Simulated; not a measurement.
ZrO2:

```
Zr O
1.0
     5.42060    0.00000    0.00000
    -1.93807    5.06841    0.00000
    -1.70992   -2.48582    4.88659
Zr O
3 6
Direct
  0.50000 0.00000 0.00000
  0.68254 0.81711 0.49966
  0.31746 0.18289 0.50034
  0.32644 0.82661 0.23045
  0.87397 0.03165 0.28554
  0.46460 0.62533 0.71211
  0.12603 0.96835 0.71446
  0.53540 0.37467 0.28789
  0.67356 0.17339 0.76955
```

The cell comes from a database or a generator and needn't be the stable form of this composition.

Base run:

| Quantity | Value |
| --- | --- |
| Program | unnamed code |
| Functional | r2SCAN |
| Potentials or basis | built-in PAW |
| Cutoff | 500 eV (not typed: the program's choice for these potentials) |
| k mesh | 5 × 5 × 5 |
| Occupations | fermi-dirac, width 0.05 eV |
| Spin | no spin polarisation |
| Hubbard terms | Zr d U = 2 eV |

Its results: band gap on the k mesh 5.00 eV, indirect (least direct gap 5.37 eV); pressure 1.5 GPa; largest force 0.065 eV/Å.

Question: The run is repeated on the same cell with these changes: hubbard terms from Zr d U = 2 eV to Zr d U = 3 eV. What comes out?

Answer: Band gap on the k mesh 5.20 eV, indirect (least direct gap 5.50 eV); pressure 2.5 GPa; largest force 0.092 eV/Å.

Caveats: odd divisions of the mesh miss points on the zone boundary, where band edges often lie, so the gap on the mesh can be too wide; the PAW data sets come from PBE, with cores solved anew for the run's functional, which leaves a small shift of forces and pressure; the density of states is complete only up to the lowest level of the last band computed.

A k mesh can miss the band edges.

Timing: of two timed runs behind this (inputs of 9 atoms), the shorter needed 38 s of wall time and the longer 40 s, on 4 threads of Intel Xeon Platinum 8175M (Skylake/Cascade Lake). Launch command: `dft run input.yaml --threads 4 --pin off --max-ram 11264MiB --backend cpu --events-out ev --progress --plain --runs-dir out`. The hosts were shared with other jobs. The program was a development build.
